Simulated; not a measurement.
# SnS: a two-dimensional strain map, part 2 of 2

This session takes SnS and sets out to strain the cell in the xy plane and along z independently.

DFT PBEsol, scalar-relativistic, plane waves, PAW. The steps go on from the part before.

## 12. Variant: mixing.algorithm msr1, mixing.beta 0.3, mixing.ndim 8

The COD cell was measured well above room temperature, so it is larger than a cold one.

input.yaml reads:

```yaml
crystal:
  lattice:
    - [2.074, -5.74, 0.0]
    - [2.074, 5.74, 0.0]
    - [0.0, 0.0, 4.30231]
  atoms:
    - { symbol: Sn, position: [0.88, 0.12, 0.25] }
    - { symbol: Sn, position: [0.12, 0.88, 0.75] }
    - { symbol: S, position: [0.651, 0.349, 0.25] }
    - { symbol: S, position: [0.349, 0.651, 0.75] }
basis:
  ecutwfc: 420
kpoints:
  mp_grid: { grid: [8, 8, 8] }
hamiltonian:
  xc: pbesol
scf:
  occupations: { method: gaussian, width: 0.05 }
  mixing: { algorithm: msr1, beta: 0.3, ndim: 8 }
output:
  forces: true
  eigenvalues: true
  stress: true
```

On the command line:

```bash
$ dft run input.yaml --threads 1 --pin off --max-ram 2560MiB --backend cpu --events-out ev --progress --plain --runs-dir out
```

The log of the run, shortened:

```text
Warning: RAYON_NUM_THREADS=1 ignored (pool sized by the plan → 1); use --threads N
[...]
Pseudopotentials: kind: paw
Pseudopotential: Sn, paw, valence charge 14, recommended cutoff 420 eV (normal), Sn.paw
Pseudopotential: S, paw, valence charge 6, recommended cutoff 420 eV (normal), S.paw
Functional definition: PBEsol
[...]
Crystal: 4 atoms, lattice volume = 102.436 Å³
[...]
  atom   1  Sn     0.00000000     0.56649513     0.00000000
  atom   2  Sn     0.00000000    -0.56649513     0.00000000
  atom   3  S      0.00000000    -0.10639291     0.00000000
  atom   4  S      0.00000000     0.10639291     0.00000000
[...]
--- Stress (GPa, compression-positive) ---
       -5.532131       0.000000       0.000000
        0.000000      -3.933639       0.000000
        0.000000       0.000000      -6.887708
  P = ⅓ Tr σ = -5.4512 GPa (-54.512 kbar)
--- Band table (eV; the first three rows and the last of 105) ---
[... band rows left out ...]
[...]
```

Wall time 33 s (1 thread of Intel Xeon at 2.50GHz (Skylake/Cascade Lake), shared host); peak memory 0.52 GiB.

```
    run     ending  energy change  pressure (GPa)  gap (eV)  force (eV/Å)  cycles  time
step 11  converged              0            -5.5      0.96          0.57       6  21 s
variant  converged   0.0 meV/atom            -5.5      0.96          0.57       7  33 s
```

Same state: the changed mixing leaves the energy within 0.5 meV/atom. Cost: 7 SCF cycles against 6, 33 s against 21 s.

## 13. At p = 0.030, q = -0.030

input.yaml reads:

```yaml
crystal:
  lattice:
    - [2.13622, -5.9122, 0.0]
    - [2.13622, 5.9122, 0.0]
    - [0.0, 0.0, 4.05169]
  atoms:
    - { symbol: Sn, position: [0.88, 0.12, 0.25] }
    - { symbol: Sn, position: [0.12, 0.88, 0.75] }
    - { symbol: S, position: [0.651, 0.349, 0.25] }
    - { symbol: S, position: [0.349, 0.651, 0.75] }
basis:
  ecutwfc: 420
kpoints:
  mp_grid: { grid: [8, 8, 8] }
hamiltonian:
  xc: pbesol
scf:
  occupations: { method: gaussian, width: 0.05 }
output:
  forces: true
  stress: true
  eigenvalues: true
```

On the command line:

```bash
$ dft run input.yaml --threads 1 --pin off --max-ram 2560MiB --backend cpu --events-out ev --progress --plain --runs-dir out
```

The log of the run, shortened:

```text
Warning: RAYON_NUM_THREADS=1 ignored (pool sized by the plan → 1); use --threads N
[...]
[... 4 set-up lines as earlier in the session ...]
[...]
Crystal: 4 atoms, lattice volume = 102.344 Å³
[...]
  atom   1  Sn     0.00000000     0.74101772     0.00000000
  atom   2  Sn    -0.00000000    -0.74101772    -0.00000000
  atom   3  S      0.00000000    -0.33856292    -0.00000000
  atom   4  S     -0.00000000     0.33856292     0.00000000
[...]
--- Stress (GPa, compression-positive) ---
       -6.774934      -0.000000       0.000000
       -0.000000      -6.309960      -0.000000
        0.000000      -0.000000      -3.925508
  P = ⅓ Tr σ = -5.6701 GPa (-56.701 kbar)
--- Band table (eV; the first three rows and the last of 105) ---
[... band rows left out ...]
[...]
```

Wall time 26 s (1 thread of Intel Xeon at 2.50GHz (Skylake/Cascade Lake), shared host); peak memory 0.52 GiB.

## 14. At p = 0.030, q = 0.000

input.yaml: that of step 13 with these lines changed.

```diff
@@ -4,3 +4,3 @@
     - [2.13622, 5.9122, 0.0]
-    - [0.0, 0.0, 4.05169]
+    - [0.0, 0.0, 4.177]
   atoms:
```

On the command line:

```bash
$ dft run input.yaml --threads 1 --pin off --max-ram 2560MiB --backend cpu --events-out ev --progress --plain --runs-dir out
```

The log of the run, shortened:

```text
[...]
SCF converged after 6 iterations
Free energy (F): -13670.914354 eV
[...]
E sigma→0 (E₀):  -13670.914354 eV
Fermi energy:    7.118130 eV
[...]
--- Forces (eV/Å), atoms counted from 1 ---
  atom   1  Sn     0.00000000     0.81799905     0.00000000
  atom   2  Sn    -0.00000000    -0.81799905    -0.00000000
  atom   3  S     -0.00000000    -0.35012613    -0.00000000
  atom   4  S      0.00000000     0.35012613     0.00000000
[...]
--- Stress (GPa, compression-positive) ---
       -7.413594      -0.000000       0.000000
       -0.000000      -6.757461      -0.000000
        0.000000      -0.000000      -6.036574
  P = ⅓ Tr σ = -6.7359 GPa (-67.359 kbar)
--- Band table (eV; the first three rows and the last of 105) ---
[... band rows left out ...]
[...]
```

Wall time 24 s (1 thread of Intel Xeon at 2.50GHz (Skylake/Cascade Lake), shared host); peak memory 0.53 GiB.

## 15. At p = 0.030, q = 0.030

input.yaml: that of step 14 with these lines changed.

```diff
@@ -4,3 +4,3 @@
     - [2.13622, 5.9122, 0.0]
-    - [0.0, 0.0, 4.177]
+    - [0.0, 0.0, 4.30231]
   atoms:
```

On the command line:

```bash
$ dft run input.yaml --threads 1 --pin off --max-ram 2560MiB --backend cpu --events-out ev --progress --plain --runs-dir out
```

The log of the run, shortened:

```text
Warning: RAYON_NUM_THREADS=1 ignored (pool sized by the plan → 1); use --threads N
[...]
[... 4 set-up lines as earlier in the session ...]
[...]
Crystal: 4 atoms, lattice volume = 108.674 Å³
[...]
  atom   1  Sn     0.00000000     0.89150169     0.00000000
  atom   2  Sn    -0.00000000    -0.89150169    -0.00000000
  atom   3  S     -0.00000000    -0.36181645    -0.00000000
  atom   4  S      0.00000000     0.36181645     0.00000000
[...]
--- Stress (GPa, compression-positive) ---
       -7.821302      -0.000000       0.000000
       -0.000000      -7.160486      -0.000000
        0.000000      -0.000000      -7.774505
  P = ⅓ Tr σ = -7.5854 GPa (-75.854 kbar)
--- Band table (eV; the first three rows and the last of 105) ---
[... band rows left out ...]
[...]
```

Run time: 26 s. Hardware: 1 thread of Intel Xeon at 2.50GHz (Skylake/Cascade Lake), shared host; peak memory 0.53 GiB.

## 16. At p = -0.030, q = -0.015

input.yaml: that of step 15 with these lines changed.

```diff
@@ -2,5 +2,5 @@
   lattice:
-    - [2.13622, -5.9122, 0.0]
-    - [2.13622, 5.9122, 0.0]
-    - [0.0, 0.0, 4.30231]
+    - [2.01178, -5.5678, 0.0]
+    - [2.01178, 5.5678, 0.0]
+    - [0.0, 0.0, 4.114345]
   atoms:
```

On the command line:

```bash
$ dft run input.yaml --threads 1 --pin off --max-ram 2560MiB --backend cpu --events-out ev --progress --plain --runs-dir out
```

The log of the run, shortened:

```text
Warning: RAYON_NUM_THREADS=1 ignored (pool sized by the plan → 1); use --threads N
[...]
[... 4 set-up lines as earlier in the session ...]
[...]
Crystal: 4 atoms, lattice volume = 92.171 Å³
[...]
  atom   1  Sn     0.00000000     0.01446560     0.00000000
  atom   2  Sn     0.00000000    -0.01446560     0.00000000
  atom   3  S      0.00000000     0.26831755     0.00000000
  atom   4  S      0.00000000    -0.26831755     0.00000000
[...]
--- Stress (GPa, compression-positive) ---
       -0.797000       0.000000       0.000000
        0.000000       2.182621       0.000000
        0.000000       0.000000      -1.618421
  P = ⅓ Tr σ = -0.0776 GPa (-0.776 kbar)
--- Band table (eV; the first three rows and the last of 105) ---
[... band rows left out ...]
[...]
```

Wall time 27 s (1 thread of Intel Xeon at 2.50GHz (Skylake/Cascade Lake), shared host); peak memory 0.5 GiB.

## 17. A further run, with the input changed

input.yaml: that of step 16 with these lines changed.

```diff
@@ -13,3 +13,3 @@
 kpoints:
-  mp_grid: { grid: [8, 8, 8] }
+  mp_grid: { grid: [1, 1, 1] }
 hamiltonian:
@@ -18,5 +18,6 @@
   occupations: { method: gaussian, width: 0.05 }
+  max_iter: 75
 output:
   forces: true
+  eigenvalues: true
   stress: true
-  eigenvalues: true
```

On the command line:

```bash
$ dft run input.yaml --threads 1 --pin off --max-ram 2560MiB --backend cpu --events-out ev --progress --plain --runs-dir out
```

The log of the run, shortened:

```text
Warning: RAYON_NUM_THREADS=1 ignored (pool sized by the plan → 1); use --threads N
[...]
[... 4 set-up lines as earlier in the session ...]
[...]
Crystal: 4 atoms, lattice volume = 92.171 Å³
[...]
--- Forces (eV/Å), atoms counted from 1 ---
  atom   1  Sn     0.00000000     0.92636743     0.00000000
  atom   2  Sn     0.00000000    -0.92636743     0.00000000
  atom   3  S      0.00000000     3.67304025     0.00000000
  atom   4  S      0.00000000    -3.67304025     0.00000000
[...]
--- Stress (GPa, compression-positive) ---
        1.207721       0.000000       0.000000
        0.000000      -0.294448       0.000000
        0.000000       0.000000      18.122765
  P = ⅓ Tr σ = 6.3453 GPa (63.453 kbar)
--- Band table (eV) ---
[... band rows left out ...]
```

Run time: 2 s. Hardware: 1 thread of Intel Xeon at 2.50GHz (Skylake/Cascade Lake), shared host; peak memory 0.31 GiB.

## 18. Checking the result

The run converged and reported no error. It gives a largest force of 3.7 eV/Å, far from the sound run.

Look at the input: kpoints.mp_grid.grid is [1, 1, 1]. Band dispersion is ignored when only one k-point is used.

The way back: set kpoints.mp_grid.grid to [8, 8, 8].

```
    run     ending   energy change  pressure (GPa)  gap (eV)  force (eV/Å)  cycles  time
step 16  converged               0            -0.1      0.55          0.27       6  27 s
altered  converged  +70.3 meV/atom             6.3      4.04          3.67       8   2 s
```

Changing the k-point mesh moves the energy by +70.3 meV/atom, and the pressure goes from -0.1 to 6.3 GPa, the gap on the mesh goes from 0.55 to 4.04 eV and the largest force goes from 0.27 to 3.67 eV/Å. The energy is not variational in the mesh, so the sign tells nothing. A gap read on a mesh depends on which points the mesh holds, and a coarse mesh shifts the density too. Cost: 8 SCF cycles against 6, 2 s against 27 s.

## 19. At p = -0.030, q = 0.015

input.yaml: that of step 16 with these lines changed.

```diff
@@ -4,3 +4,3 @@
     - [2.01178, 5.5678, 0.0]
-    - [0.0, 0.0, 4.114345]
+    - [0.0, 0.0, 4.239655]
   atoms:
```

On the command line:

```bash
$ dft run input.yaml --threads 1 --pin off --max-ram 2560MiB --backend cpu --events-out ev --progress --plain --runs-dir out
```

The log of the run, shortened:

```text
[...]
SCF converged after 6 iterations
Free energy (F): -13671.172663 eV
[...]
E sigma→0 (E₀):  -13671.172663 eV
Fermi energy:    8.622566 eV
[...]
--- Forces (eV/Å), atoms counted from 1 ---
  atom   1  Sn     0.00000000     0.10036093     0.00000000
  atom   2  Sn     0.00000000    -0.10036093     0.00000000
  atom   3  S      0.00000000     0.25736251     0.00000000
  atom   4  S      0.00000000    -0.25736251     0.00000000
[...]
--- Stress (GPa, compression-positive) ---
       -2.149783       0.000000       0.000000
        0.000000       1.283950       0.000000
        0.000000       0.000000      -4.331793
  P = ⅓ Tr σ = -1.7325 GPa (-17.325 kbar)
--- Band table (eV; the first three rows and the last of 105) ---
[... band rows left out ...]
[...]
```

Wall time 29 s (1 thread of Intel Xeon at 2.50GHz (Skylake/Cascade Lake), shared host); peak memory 0.5 GiB.

## 20. p = -0.015, q = -0.030

input.yaml: that of step 19 with these lines changed.

```diff
@@ -2,5 +2,5 @@
   lattice:
-    - [2.01178, -5.5678, 0.0]
-    - [2.01178, 5.5678, 0.0]
-    - [0.0, 0.0, 4.239655]
+    - [2.04289, -5.6539, 0.0]
+    - [2.04289, 5.6539, 0.0]
+    - [0.0, 0.0, 4.05169]
   atoms:
@@ -22 +22,5 @@
   eigenvalues: true
+  write_density: true
+  write_potential: true
+  elf: true
+  volumetric_format: npy
```

On the command line:

```bash
$ dft run input.yaml --threads 1 --pin off --max-ram 2560MiB --backend cpu --events-out ev --progress --plain --runs-dir out
```

The log of the run, shortened:

```text
[...]
SCF converged after 6 iterations
Free energy (F): -13671.234569 eV
[...]
E sigma→0 (E₀):  -13671.234569 eV
Fermi energy:    8.841246 eV
[...]
--- Forces (eV/Å), atoms counted from 1 ---
  atom   1  Sn     0.00000000     0.20169904     0.00000000
  atom   2  Sn     0.00000000    -0.20169904     0.00000000
  atom   3  S      0.00000000     0.08071191     0.00000000
  atom   4  S      0.00000000    -0.08071191     0.00000000
[...]
--- Stress (GPa, compression-positive) ---
       -1.943701       0.000000       0.000000
        0.000000      -0.254421       0.000000
        0.000000       0.000000      -1.281295
  P = ⅓ Tr σ = -1.1598 GPa (-11.598 kbar)
--- Band table (eV; the first three rows and the last of 105) ---
[... band rows left out ...]
[...]
```

Run time: 31 s. Hardware: 1 thread of Intel Xeon at 2.50GHz (Skylake/Cascade Lake), shared host; peak memory 0.5 GiB.

Axes a, b and c in the maps are those of this run's conventional cell (a, b, c = 4.086, 11.308, 4.052 Å).

Density in a lattice plane of the grid's cell (edges 11.31 and 4.05 Å, at 0.000 of the third edge), which holds Sn and S.

Values in e/Å³, 6 rows by 12 columns:
```
0.17 0.07 0.07 0.04 0.08 0.06 0.05 0.76 0.87 0.44 3.07 4.56
0.17 0.07 0.07 0.04 0.08 0.06 0.05 0.76 0.87 0.44 3.07 4.57
0.13 0.35 0.27 0.14 0.46 0.22 0.04 0.22 0.46 0.14 0.27 0.35
0.17 4.57 3.07 0.44 0.87 0.76 0.05 0.06 0.08 0.04 0.07 0.07
0.17 4.56 3.07 0.44 0.87 0.76 0.05 0.06 0.08 0.04 0.07 0.07
0.13 0.35 0.27 0.14 0.46 0.22 0.04 0.22 0.46 0.14 0.27 0.35
```
Columns run along the first of these edges and rows up along the second, over one cell in 12 and 6 even steps from the bottom left corner. Atoms in the plane (fractional): Sn at (0.12, 0.25), Sn at (0.88, 0.75), S at (0.35, 0.25), S at (0.65, 0.75).

ELF in the same plane.

Ten even steps from ' ' (0.00) to '@' (0.85):
```
==........    ::----..    **@@%%##@@##::::..::==
**..                    ..%%@@::  @@%%--..    ==
==........    ::----..    **@@%%##@@##::::..::==
--====--::::--##@@@@##::  ::##@@@@##--::::--====
====::..::::##@@##%%@@**    ..----::    ........
**==    ..--%%@@  ::@@%%..                    ..
====::..::::##@@##%%@@**    ..----::    ........
--====--::::--##@@@@##::  ::##@@@@##--::::--====
```
Columns run along the first of these edges and rows up along the second, over one cell in 24 and 8 even steps from the bottom left corner. Atoms in the plane (fractional): Sn at (0.12, 0.25), Sn at (0.88, 0.75), S at (0.35, 0.25), S at (0.65, 0.75).

Both are smooth fields of the valence electrons: close to the nuclei they are not physical.

The highest ELF values outside the cores: 0.87 in the shell around S, 0.8 Å from S; 0.52 beside Sn, off the lines to its neighbours, 1.4 Å from Sn.

## 21. p = -0.015, q = 0.000

input.yaml: that of step 20 with these lines changed.

```diff
@@ -4,3 +4,3 @@
     - [2.04289, 5.6539, 0.0]
-    - [0.0, 0.0, 4.05169]
+    - [0.0, 0.0, 4.177]
   atoms:
@@ -22,5 +22 @@
   eigenvalues: true
-  write_density: true
-  write_potential: true
-  elf: true
-  volumetric_format: npy
```

On the command line:

```bash
$ dft run input.yaml --threads 1 --pin off --max-ram 2560MiB --backend cpu --events-out ev --progress --plain --runs-dir out
```

The log of the run, shortened:

```text
Warning: RAYON_NUM_THREADS=1 ignored (pool sized by the plan → 1); use --threads N
[...]
[... 4 set-up lines as earlier in the session ...]
[...]
Crystal: 4 atoms, lattice volume = 96.491 Å³
[...]
  atom   1  Sn     0.00000000     0.28655893     0.00000000
  atom   2  Sn     0.00000000    -0.28655893    -0.00000000
  atom   3  S      0.00000000     0.06919277     0.00000000
  atom   4  S      0.00000000    -0.06919277     0.00000000
[...]
--- Stress (GPa, compression-positive) ---
       -3.231135       0.000000       0.000000
        0.000000      -1.041522      -0.000000
        0.000000      -0.000000      -4.014046
  P = ⅓ Tr σ = -2.7622 GPa (-27.622 kbar)
--- Band table (eV; the first three rows and the last of 105) ---
[... band rows left out ...]
[...]
```

Wall time 24 s (1 thread of Intel Xeon at 2.50GHz (Skylake/Cascade Lake), shared host); peak memory 0.52 GiB.

## 22. p = -0.015, q = 0.030

input.yaml: that of step 21 with these lines changed.

```diff
@@ -4,3 +4,3 @@
     - [2.04289, 5.6539, 0.0]
-    - [0.0, 0.0, 4.177]
+    - [0.0, 0.0, 4.30231]
   atoms:
```

On the command line:

```bash
$ dft run input.yaml --threads 1 --pin off --max-ram 2560MiB --backend cpu --events-out ev --progress --plain --runs-dir out
```

The log of the run, shortened:

```text
[...]
SCF converged after 6 iterations
Free energy (F): -13671.092438 eV
[...]
E sigma→0 (E₀):  -13671.092438 eV
Fermi energy:    7.967370 eV
[...]
--- Forces (eV/Å), atoms counted from 1 ---
  atom   1  Sn     0.00000000     0.36812601     0.00000000
  atom   2  Sn     0.00000000    -0.36812601    -0.00000000
  atom   3  S      0.00000000     0.05813719    -0.00000000
  atom   4  S      0.00000000    -0.05813719     0.00000000
[...]
--- Stress (GPa, compression-positive) ---
       -4.189019       0.000000       0.000000
        0.000000      -1.765492      -0.000000
        0.000000      -0.000000      -6.264434
  P = ⅓ Tr σ = -4.0730 GPa (-40.730 kbar)
--- Band table (eV; the first three rows and the last of 105) ---
[... band rows left out ...]
[...]
```

It took 29 s on 1 thread of Intel Xeon at 2.50GHz (Skylake/Cascade Lake), shared host; peak memory 0.52 GiB.

## 23. All points together

Energy above the undisturbed cell in meV/atom; points alike by symmetry are filled in, and a dash was not computed:

```csv
p \ q,-0.030,-0.015,0.000,0.015,0.030
-0.030,-26.2,-24.3,-19.2,-11.1,-0.3
-0.015,-26.6,–,-14.4,–,9.0
0.000,-16.8,–,0.0,–,27.4
0.015,–,–,–,–,–
0.030,28.7,–,53.5,–,87.7
```

Pressure in GPa:

```
 p \ q  -0.030  -0.015  0.000  0.015  0.030
-0.030     0.9    -0.1   -0.9   -1.7   -2.4
-0.015    -1.2       –   -2.8      –   -4.1
 0.000    -2.9       –   -4.3      –   -5.5
 0.015       –       –      –      –      –
 0.030    -5.7       –   -6.7      –   -7.6
```

Gap on the mesh in eV:

| p \ q | -0.030 | -0.015 | 0.000 | 0.015 | 0.030 |
| --- | --- | --- | --- | --- | --- |
| -0.030 | 0.33 | 0.55 | 0.75 | 0.92 | 0.87 |
| -0.015 | 0.32 | – | 0.72 | – | 0.92 |
| 0.000 | 0.30 | – | 0.69 | – | 0.96 |
| 0.015 | – | – | – | – | – |
| 0.030 | 0.28 | – | 0.63 | – | 0.92 |

## 24. Outcome

The summary covers parts 1 to 2.

```
                                                                                                        quantity                                                         value
                                                                                                   highest point                      87.7 meV/atom at (p, q) = (0.030, 0.030)
                                                                               lowest point away from the origin                            -26.6 meV/atom at (-0.015, -0.030)
                                                           step 6, run with preconditioner none (against step 5)                                                  0.0 meV/atom
       step 8, run with ecutrho_ratio 9, occupations.method fermi_dirac, occupations.width 0.15 (against step 7)                                                 +0.7 meV/atom
step 10, run with ecutwfc 58.8 Ry, mp_grid.grid [6, 6, 6], occupations.method methfessel_paxton (against step 9)  -0.3 meV/atom; the gap on the mesh goes from 0.30 to 0.36 eV
                       step 12, run with mixing.algorithm msr1, mixing.beta 0.3, mixing.ndim 8 (against step 11)                                                  0.0 meV/atom
                                                      step 17, run with mp_grid.grid [1, 1, 1] (against step 16)                   converged, 8 SCF cycles; not a sound result
```

What this shows: Of the points run, the lowest is (-0.015, -0.030), 26.6 meV/atom below the undisturbed cell, which was taken as given and not relaxed at this level. At |p| = |q| = 0.030, points where p and q have the same sign cost 30.8 meV/atom on average, those of opposite sign 14.2: stretching in the plane is cheaper with a contraction along z. The gap on the mesh runs from 0.28 to 0.96 eV over the map.
